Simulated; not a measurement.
AgI: strain and displacement

```xyz
2
Lattice="0.0000 3.0335 3.0335 3.0335 0.0000 3.0335 3.0335 3.0335 0.0000" Properties=species:S:1:pos:R:3 pbc="T T T"
Ag    0.0000    0.0000    0.0000
I     3.0335    3.0335    3.0335
```

Atom numbers follow the list: Ag1, I2.

The cell is COD entry 1509386, as deposited and not checked against the literature; nothing was relaxed.

No spin–orbit coupling, which matters for the heavy atoms here.

All numbers below come from DFT, PBE, all-electron PAW with datasets made for the crystal, scalar-relativistic.

Numerical set-up: a Γ-centred 8×8×8 k mesh, Fermi–Dirac smearing of 0.02 eV, cutoff 240 eV (chosen by the program for this cell), no spin polarisation.

The unchanged cell is at 1.76 GPa.

x, y and z are the Cartesian axes of the cell as listed; fractional coordinates follow a strain, and an engineering shear is twice the off-diagonal strain component.

Vzz stands for the principal value of largest size of the field-gradient tensor, whatever its axis.

No spin–orbit coupling: at heavy atoms the gradients can be off by tens of per cent for that reason.

Problem. With this change (equal xy, yz and zx engineering shear strains of -2 %), what becomes of the energy and stress and field gradients and gap?

Solution. Energy change +1 meV/atom; stress change (xx, yy, zz, yz, xz, xy) 0.01, 0.01, 0.01, 0.19, 0.19, 0.19 GPa, compression positive; Vzz in 10²¹ V/m²: Ag1 0 → 0.36 (η = 0.00), I2 0 → -3.31 (η = 0.00); gap on the k mesh 0.60 → 0.59 eV.

Problem. With this change (equal xy, yz and zx engineering shear strains of +1 %), what becomes of the energy and stress and field gradients and gap?

Solution. Energy change under 1 meV/atom; stress change (xx, yy, zz, yz, xz, xy) 0.00, 0.00, 0.00, -0.10, -0.10, -0.10 GPa, compression positive; Vzz in 10²¹ V/m²: Ag1 0 → -0.18 (η = 0.00), I2 0 → 1.69 (η = 0.00); gap on the k mesh 0.60 → 0.59 eV.

With equal xy, yz and zx engineering shear strains of +3 %: energy change +3 meV/atom; stress change (xx, yy, zz, yz, xz, xy) 0.01, 0.01, 0.01, -0.31, -0.31, -0.31 GPa, compression positive; Vzz in 10²¹ V/m²: Ag1 0 → -0.55 (η = 0.00), I2 0 → 5.14 (η = 0.00); gap on the k mesh 0.60 → 0.57 eV.

Problem. With this change (equal xy, yz and zx engineering shear strains of -3 %), what becomes of the energy and stress and field gradients and gap?

Solution. Energy change +3 meV/atom; stress change (xx, yy, zz, yz, xz, xy) 0.01, 0.01, 0.01, 0.29, 0.29, 0.29 GPa, compression positive; Vzz in 10²¹ V/m²: Ag1 0 → 0.54 (η = 0.00), I2 0 → -4.93 (η = 0.00); gap on the k mesh 0.60 → 0.59 eV.

Problem. With this change (equal xy, yz and zx engineering shear strains of -1 %), what becomes of the energy and stress and field gradients and gap?

Solution. Energy change under 1 meV/atom; stress change (xx, yy, zz, yz, xz, xy) 0.00, 0.00, 0.00, 0.10, 0.10, 0.10 GPa, compression positive; Vzz in 10²¹ V/m²: Ag1 0 → 0.18 (η = 0.00), I2 0 → -1.67 (η = 0.00); gap on the k mesh 0.60 → 0.60 eV.

With equal xy, yz and zx engineering shear strains of +2 %: energy change +1 meV/atom; stress change (xx, yy, zz, yz, xz, xy) 0.01, 0.01, 0.01, -0.20, -0.20, -0.20 GPa, compression positive; Vzz in 10²¹ V/m²: Ag1 0 → -0.37 (η = 0.00), I2 0 → 3.41 (η = 0.00); gap on the k mesh 0.60 → 0.58 eV.

Time and hardware: 7 timed runs behind this (inputs of 2 atoms) needed 11 to 13 s of wall time each (median 11 s), on one thread of Intel Xeon Platinum 8259CL (Skylake/Cascade Lake) or Intel Xeon Platinum 8488C (Sapphire Rapids). Launch command: `dft run input.yaml --threads 1 --pin off --max-ram 3072MiB --backend cpu --events-out ev --progress --plain --runs-dir out`. The hosts were shared, so the times are rough. The program was a development build.
